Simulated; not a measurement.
AlFe3:

```
CELL_PARAMETERS angstrom
0.00000 2.88714 2.88714
2.88714 0.00000 2.88714
2.88714 2.88714 0.00000
ATOMIC_POSITIONS crystal
Fe 0.75000 0.75000 0.75000
Fe 0.25000 0.25000 0.25000
Fe 0.50000 0.50000 0.50000
Al 0.00000 0.00000 0.00000
```

The cell comes from a database or a generator and needn't be the stable form of this composition.

Program: an electronic-structure code. Alike in all runs: task single point; level PBE; potentials or basis built-in PAW; cell as given; cutoff (eV) 420; smearing fermi-dirac 0.05 eV. Hardware: 2 threads of Intel(R) Xeon(R) Platinum 8259CL CPU @ 2.50GHz (Skylake/Cascade Lake), with other jobs on the host.

Problem. Order these runs on this cell by their wall time, lowest first.
A. spin non-collinear, random start; k mesh 6 × 6 × 6
B. spin off; k mesh 8 × 8 × 8
C. spin collinear, ferrimagnetic start; k mesh 8 × 8 × 8
D. spin collinear, ferromagnetic start; fixed moment (μB) 2.2; k mesh 7 × 7 × 7

Solution. B (2 s), D (6.3 s), C (15 s), A (35 s).

Caveats: the starting moments weren't kept (some runs); the total moment is fixed, so each spin has its own Fermi level (some runs).
